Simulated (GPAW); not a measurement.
# Au (Fm-3m) in GPAW: a series of runs, part 2 of 3

GPAW 26.7.0. Earlier steps stand in the parts before.

**4. Band structure, PBEint, spin-orbit coupling, no magnetisation**

Contents of run.py:

```python
import numpy as np
from ase.dft.bandgap import bandgap
from ase.io import read, write
from ase.units import GPa
from gpaw import GPAW, PW, setup_paths
from gpaw.spinorbit import soc_eigenstates

setup_paths.insert(0, '.')

atoms = read('POSCAR')

calc = GPAW(mode=PW(600),
            xc='GGA_X_PBEINT+GGA_C_PBEINT',
            kpts={'size': (11, 11, 11), 'gamma': True},
            occupations={'name': 'fermi-dirac', 'width': 0.05},
            nbands=14,
            convergence={'density': 1e-05, 'energy': 1e-05},
            maxiter=150,
            txt='gpaw.txt')
atoms.calc = calc
energy = atoms.get_potential_energy()
forces = atoms.get_forces()
stress = atoms.get_stress()
calc.write('gs.gpw')
write('result.traj', atoms)
print(f'Energy: {energy:.6f} eV')
print('Forces (eV/A):')
print(forces.round(4))
print('Stress (GPa):', (stress / GPa).round(3))
print('Fermi level:', round(calc.get_fermi_level(), 4), 'eV')
print(f'Gap: {bandgap(calc)[0]:.4f} eV, direct: {bandgap(calc, direct=True)[0]:.4f} eV')

path = atoms.cell.bandpath('GXWKGLUWLK,UX', npoints=80, eps=1e-4)
bs_calc = calc.fixed_density(kpts=path, symmetry='off', nbands=21,
                             convergence={'bands': 'CBM+6.0', 'eigenstates': 1e-6}, txt='bands.txt')
bs = bs_calc.band_structure()
bs.write('bs.json')
print(f'Gap on the path: {bandgap(bs_calc)[0]:.4f} eV')

soc = soc_eigenstates(bs_calc, theta=54.7, phi=45)
np.savetxt('soc_bands.dat', soc.eigenvalues(), fmt='%.4f')
mesh = soc_eigenstates('gs.gpw', theta=54.7, phi=45)
np.savetxt('soc_mesh.dat', mesh.eigenvalues(), fmt='%.4f')
print('Fermi level with spin-orbit coupling:', round(mesh.fermi_level, 4), 'eV')
```

Contents of POSCAR:

```
Au
1.0
    0.0000000000      2.0350000000      2.0350000000
    2.0350000000      0.0000000000      2.0350000000
    2.0350000000      2.0350000000      0.0000000000
Au
1
Direct
    0.0000000000      0.0000000000      0.0000000000
```

Potentials or basis: PAW data sets generated in the run's folder for this functional, pw.

On the command line:

```sh
> gpaw-setup -f GGA_X_PBEINT+GGA_C_PBEINT Au
> OMP_NUM_THREADS=1 python run.py
```

gpaw.txt:

```text
__  _  _
 | _ |_)|_||  |
 |__||  | ||/\| - 26.7.0

Input parameters:
  mode=PW(ecut=600.0),
  convergence={'density': 1e-05, 'energy': 1e-05},
  kpts=MonkhorstPack(size=(11, 11, 11), gamma=True),
  maxiter=150,
  nbands=14,
  occupations=Occupations(name='fermi-dirac', width=0.05),
  xc=XC(name='GGA_X_PBEINT+GGA_C_PBEINT')

Diagonalizing LCAO Hamiltonian
Converting LCAO to pw mode

       Au

Atoms  # Å, Bohr magnetons
|   | symbol |        x |        y |        z |    initial magnetic moments |
|---|--------|----------|----------|----------|-----------------------------|
| 0 |     Au | 0.000000 | 0.000000 | 0.000000 | ( 0.0000,  0.0000,  0.0000) |

Unit cell  # Å
| periodic |        x |        y |        z |  lengths |    angles |
|----------|----------|----------|----------|----------|-----------|
|      yes | 0.000000 | 2.035000 | 2.035000 | 2.877925 | 60.000000 |
|      yes | 2.035000 | 0.000000 | 2.035000 | 2.877925 | 60.000000 |
|      yes | 2.035000 | 2.035000 | 0.000000 | 2.877925 | 60.000000 |

Number of symmetries: 48
Symmetry operations  # r_c * U_cc + t_c -> r_c
|    | kind |            matrix            |
|----|------|------------------------------|
|  0 |  σ   |  1, 0, 0,  1, 0,-1,  1,-1, 0 |
|  1 |  C2  |  1, 0, 0,  1,-1, 0,  1, 0,-1 |
|  2 |  E   |  1, 0, 0,  0, 1, 0,  0, 0, 1 |
|  3 |  σ   |  1, 0, 0,  0, 0, 1,  0, 1, 0 |
|  4 |  C4  |  1, 0,-1,  1, 0, 0,  1,-1, 0 |
|  5 |  S6  |  1, 0,-1,  1,-1, 0,  1, 0, 0 |
|  6 |  σ   |  1, 0,-1,  0, 1,-1,  0, 0,-1 |
|  7 |  C3  |  1, 0,-1,  0, 0,-1,  0, 1,-1 |
[... 143 lines left out ...]
- Maximum integral of absolute [dens]ity change: 1e-05 electrons / valence electron
- Maximum [total energy] change in last 3 cyles: 1e-05 eV / valence electron
- Maximum integral of absolute [eigenst]ate change: 4e-08 eV^2 / valence electron
maximum number of iterations: 150

SCF iterations
|iter     | |      energy | eigst |  dens |
|---------|-|-------------|-------|-------|
|iter:   1| |   -3.872797 | -0.39 |       |
|iter:   2| |   -3.805806 | -2.86 | -1.06 |
|iter:   3| |   -3.551213 | -2.23 | -1.11 |
|iter:   4| |   -3.548834 | -4.19 | -2.04 |
|iter:   5| |   -3.548055 | -4.15 | -2.33 |
|iter:   6| |   -3.548053 | -7.57c| -3.78 |
|iter:   7| |   -3.548052c| -7.42c| -4.12 |
|iter:   8| |   -3.548052c| -9.02c| -5.28c|

Converged in 8 steps
Energy contributions relative to reference atoms: (reference = -516459.609459)

Energy contributions:
  Kinetic:          -8.836549
  Coulomb:           7.435063
  Zero:              0.158279
  External:          0.000000
  Xc:               -2.303977
  Entropy:          -0.001735
  Spinorbit:         0.000000
  ----------------------------
  Free energy:      -3.548920
  Extrapolated:     -3.548052

dipole moment: (-13.929627, -13.929627, -13.929627)  # |e|*Ang

Fermi level: 10.028
Eigenvalues  # (at kpt = [0.000, 0.000, 0.000])
| band index |      eig [eV] | occ [0-2] |
|------------|---------------|-----------|
|          0 |         0.020 |     2.000 |
|          1 |         5.285 |     2.000 |
|          2 |         5.285 |     2.000 |
|          3 |         5.285 |     2.000 |
|          4 |         6.834 |     2.000 |
|          5 |         6.834 |     2.000 |
|          6 |        25.704 |     0.000 |
|          7 |        29.591 |     0.000 |
|          8 |        29.591 |     0.000 |
|          9 |        29.591 |     0.000 |
|         10 |        33.547 |     0.000 |
|         11 |        38.053 |     0.000 |
|         12 |        38.053 |     0.000 |
|         13 |        38.053 |     0.000 |

No gap
No difference between direct/indirect transitions

Forces  # eV/Ang
|        x |       y |        z |
|----------|---------|----------|
| -0.00000 | 0.00000 | -0.00000 |  # Au   0

Stress tensor  # eV/Ang^3
|         x |         y |         z |
|-----------|-----------|-----------|
| -0.037732 | -0.000000 |  0.000000 |
| -0.000000 | -0.037732 | -0.000000 |
|  0.000000 | -0.000000 | -0.037732 |

# Writing to gs.gpw (mode='')
```

stdout:

```text
Energy: -3.548052 eV
Forces (eV/A):
[[-0.  0. -0.]]
Stress (GPa): [-6.045 -6.045 -6.045 -0.     0.    -0.   ]
Fermi level: 10.0275 eV
Gap: 0.0000 eV, direct: 0.0000 eV
Gap on the path: 0.0000 eV
Fermi level with spin-orbit coupling: 10.0715 eV
```

bands.txt:

```text
Diagonalizing LCAO Hamiltonian
Converting LCAO to pw mode
convergence criteria:
- Maximum integral of absolute [eigenst]ate change: 1e-06 eV^2 / valence electron
maximum number of iterations: 150

SCF iterations
|iter     | |      energy | eigst |  dens |
|---------|-|-------------|-------|-------|
[... 85 lines left out ...]
         [0.40277778, 0.40277778, 0.69444444],
         [0.38888889, 0.38888889, 0.72222222],
         [0.375     , 0.375     , 0.75      ],
         [0.625     , 0.25      , 0.625     ],
         [0.59375   , 0.1875    , 0.59375   ],
         [0.5625    , 0.125     , 0.5625    ],
         [0.53125   , 0.0625    , 0.53125   ],
         [0.5       , 0.        , 0.5       ]])),
  maxiter=150,
  nbands=21,
  occupations=Occupations(name='fermi-dirac', width=0.05),
  symmetry=Symmetry(point_group=False, time_reversal=False),
  xc=XC(name='GGA_X_PBEINT+GGA_C_PBEINT')
```

Wall time 13 s (1 thread of AMD EPYC 9R45 (Zen 5), shared host); peak memory 0.23 GiB.

Results:

| Property | Result |
| --- | --- |
| Free energy | -3.5489 eV |
| Pressure | 6.0 GPa |
| Band gap along the path | none (metal or under the smearing width) |

Levels at the corners of the path, in eV from the Fermi level:
```tsv
point	band 7	band 8	band 9	band 10	band 11	band 12	band 13	band 14
Γ	-4.17	-4.17	-2.94	-2.94	-2.94	-2.94	15.63	15.63
X	-2.06	-2.06	-0.96	-0.96	0.58	0.58	5.92	5.92
W	-3.18	-3.18	-1.58	-1.58	4.87	4.87	5.30	5.30
K	-2.96	-2.96	-1.88	-1.88	3.77	3.77	4.63	4.63
Γ	-4.17	-4.17	-2.94	-2.94	-2.94	-2.94	15.63	15.63
L	-2.32	-2.32	-1.55	-1.55	-1.32	-1.32	3.22	3.22
U	-2.96	-2.96	-1.88	-1.88	3.77	3.77	4.63	4.63
W	-3.18	-3.18	-1.58	-1.58	4.87	4.87	5.30	5.30
L	-2.32	-2.32	-1.55	-1.55	-1.32	-1.32	3.22	3.22
K	-2.96	-2.96	-1.88	-1.88	3.77	3.77	4.63	4.63
U	-2.96	-2.96	-1.88	-1.88	3.77	3.77	4.63	4.63
X	-2.06	-2.06	-0.96	-0.96	0.58	0.58	5.92	5.92
```

Caveat: with this Au data set, volumes or pressures lay over 1.5 % or 2 GPa off other programs in two to four cells of ten; spin-orbit coupling was added after a scalar SCF, so levels and gaps hold it while energy, forces, pressure and moments don't; this program's spin-orbit splittings come out too wide for heavy elements.

**5. Equation of state, PBE**

Contents of run.py:

```python
import spglib
from ase import Atoms
from ase.eos import EquationOfState
from ase.io import Trajectory, read
from ase.units import GPa
from gpaw import GPAW, PW

atoms = read('Au.cif')
cell, positions, numbers = spglib.find_primitive(
    (atoms.cell[:], atoms.get_scaled_positions(), atoms.numbers), symprec=1e-4)
atoms = Atoms(numbers, cell=cell, scaled_positions=positions, pbc=True)

traj = Trajectory('eos.traj', 'w')
volumes, energies = [], []
for x in [0.94, 0.96, 0.98, 1.0, 1.02, 1.04, 1.06]:
    a = atoms.copy()
    a.set_cell(atoms.cell * x**(1 / 3), scale_atoms=True)
    calc = GPAW(mode=PW(600),
                xc='PBE',
                kpts={'size': (11, 11, 11), 'gamma': True},
                occupations={'name': 'fermi-dirac', 'width': 0.05},
                nbands=14,
                convergence={'density': 1e-05, 'energy': 1e-05},
                maxiter=150,
                txt=f'eos-{x:.2f}.txt')
    a.calc = calc
    energies.append(a.get_potential_energy(force_consistent=True))
    volumes.append(a.get_volume())
    p = -a.get_stress()[:3].mean() / GPa
    calc.write(f'eos-{x:.2f}.gpw')
    traj.write(a)
    print(f'{x:.2f} {volumes[-1]:10.4f} A^3 {energies[-1]:14.6f} eV {p:9.3f} GPa', flush=True)

v0, e0, B = EquationOfState(volumes, energies, eos='birchmurnaghan').fit()
print(f'V0 = {v0:.4f} A^3, E0 = {e0:.6f} eV, B0 = {B / GPa:.2f} GPa')
```

Contents of Au.cif:

```cif
data_Au
_cell_length_a 4.07000000
_cell_length_b 4.07000000
_cell_length_c 4.07000000
_cell_angle_alpha 90.00000000
_cell_angle_beta 90.00000000
_cell_angle_gamma 90.00000000
_space_group_name_H-M_alt 'Fm-3m'
_space_group_name_Hall '-F 4 2 3'
_space_group_IT_number 225
loop_
_space_group_symop_operation_xyz
'x,y,z'
'-x,-y,-z'
'-y,x,z'
'y,-x,-z'
'-x,-y,z'
'x,y,-z'
'y,-x,z'
'-y,x,-z'
'x,-y,-z'
'-x,y,z'
'-y,-x,-z'
'y,x,z'
'-x,y,-z'
'x,-y,z'
'y,x,-z'
'-y,-x,z'
'z,x,y'
'-z,-x,-y'
'z,-y,x'
'-z,y,-x'
'z,-x,-y'
'-z,x,y'
'z,y,-x'
'-z,-y,x'
'-z,x,-y'
'z,-x,y'
'-z,-y,-x'
'z,y,x'
'-z,-x,y'
'z,x,-y'
'-z,y,x'
'z,-y,-x'
'y,z,x'
'-y,-z,-x'
'x,z,-y'
'-x,-z,y'
'-y,z,-x'
'y,-z,x'
'-x,z,y'
'x,-z,-y'
'-y,-z,x'
'y,z,-x'
'-x,-z,-y'
'x,z,y'
'y,-z,-x'
'-y,z,x'
'x,-z,y'
'-x,z,-y'
'x,y+1/2,z+1/2'
'-x,-y+1/2,-z+1/2'
'-y,x+1/2,z+1/2'
[... 62 lines left out ...]
'-z+1/2,-x,-y+1/2'
'z+1/2,-y,x+1/2'
'-z+1/2,y,-x+1/2'
'z+1/2,-x,-y+1/2'
'-z+1/2,x,y+1/2'
'z+1/2,y,-x+1/2'
'-z+1/2,-y,x+1/2'
'-z+1/2,x,-y+1/2'
'z+1/2,-x,y+1/2'
'-z+1/2,-y,-x+1/2'
'z+1/2,y,x+1/2'
'-z+1/2,-x,y+1/2'
'z+1/2,x,-y+1/2'
'-z+1/2,y,x+1/2'
'z+1/2,-y,-x+1/2'
'y+1/2,z,x+1/2'
'-y+1/2,-z,-x+1/2'
'x+1/2,z,-y+1/2'
'-x+1/2,-z,y+1/2'
'-y+1/2,z,-x+1/2'
'y+1/2,-z,x+1/2'
'-x+1/2,z,y+1/2'
'x+1/2,-z,-y+1/2'
'-y+1/2,-z,x+1/2'
'y+1/2,z,-x+1/2'
'-x+1/2,-z,-y+1/2'
'x+1/2,z,y+1/2'
'y+1/2,-z,-x+1/2'
'-y+1/2,z,x+1/2'
'x+1/2,-z,y+1/2'
'-x+1/2,z,-y+1/2'
'x+1/2,y+1/2,z'
'-x+1/2,-y+1/2,-z'
'-y+1/2,x+1/2,z'
'y+1/2,-x+1/2,-z'
'-x+1/2,-y+1/2,z'
'x+1/2,y+1/2,-z'
'y+1/2,-x+1/2,z'
'-y+1/2,x+1/2,-z'
'x+1/2,-y+1/2,-z'
'-x+1/2,y+1/2,z'
'-y+1/2,-x+1/2,-z'
'y+1/2,x+1/2,z'
'-x+1/2,y+1/2,-z'
'x+1/2,-y+1/2,z'
'y+1/2,x+1/2,-z'
'-y+1/2,-x+1/2,z'
'z+1/2,x+1/2,y'
'-z+1/2,-x+1/2,-y'
'z+1/2,-y+1/2,x'
'-z+1/2,y+1/2,-x'
'z+1/2,-x+1/2,-y'
'-z+1/2,x+1/2,y'
'z+1/2,y+1/2,-x'
'-z+1/2,-y+1/2,x'
'-z+1/2,x+1/2,-y'
'z+1/2,-x+1/2,y'
'-z+1/2,-y+1/2,-x'
'z+1/2,y+1/2,x'
'-z+1/2,-x+1/2,y'
'z+1/2,x+1/2,-y'
'-z+1/2,y+1/2,x'
'z+1/2,-y+1/2,-x'
'y+1/2,z+1/2,x'
'-y+1/2,-z+1/2,-x'
'x+1/2,z+1/2,-y'
'-x+1/2,-z+1/2,y'
'-y+1/2,z+1/2,-x'
'y+1/2,-z+1/2,x'
'-x+1/2,z+1/2,y'
'x+1/2,-z+1/2,-y'
'-y+1/2,-z+1/2,x'
'y+1/2,z+1/2,-x'
'-x+1/2,-z+1/2,-y'
'x+1/2,z+1/2,y'
'y+1/2,-z+1/2,-x'
'-y+1/2,z+1/2,x'
'x+1/2,-z+1/2,y'
'-x+1/2,z+1/2,-y'
loop_
_atom_site_label
_atom_site_type_symbol
_atom_site_symmetry_multiplicity
_atom_site_Wyckoff_symbol
_atom_site_fract_x
_atom_site_fract_y
_atom_site_fract_z
_atom_site_occupancy
Au1 Au 4 a 0.0000000000 0.0000000000 0.0000000000 1
```

Potentials or basis: GPAW PAW data sets (gpaw-data 1.2.1), pw.

On the command line:

```sh
> OMP_NUM_THREADS=1 python run.py
```

Run time: 34 s. Hardware: 1 thread of AMD EPYC 9R45 (Zen 5), shared host; peak memory 0.19 GiB.

It converged, with:

| Property | Result |
| --- | --- |
| Equilibrium volume | 18.19 Å³/atom (rough: see the caveat) |
| Bulk modulus | 139 GPa (rough) |

Energy against volume, from the lowest point:
```csv
volume (Å³/atom),energy (meV/atom)
15.843,179.31
16.181,124.48
16.518,81.36
16.855,48.50
17.192,24.68
17.529,8.84
17.866,0.00
```

Caveat: with this Au data set, volumes or pressures lay over 1.5 % or 2 GPa off other programs in two to four cells of ten; the minimum lies near or beyond the end of the volumes run. The run has no spin-orbit coupling, so splittings on Au are missing.

(Part 2 of 3 ends here.)
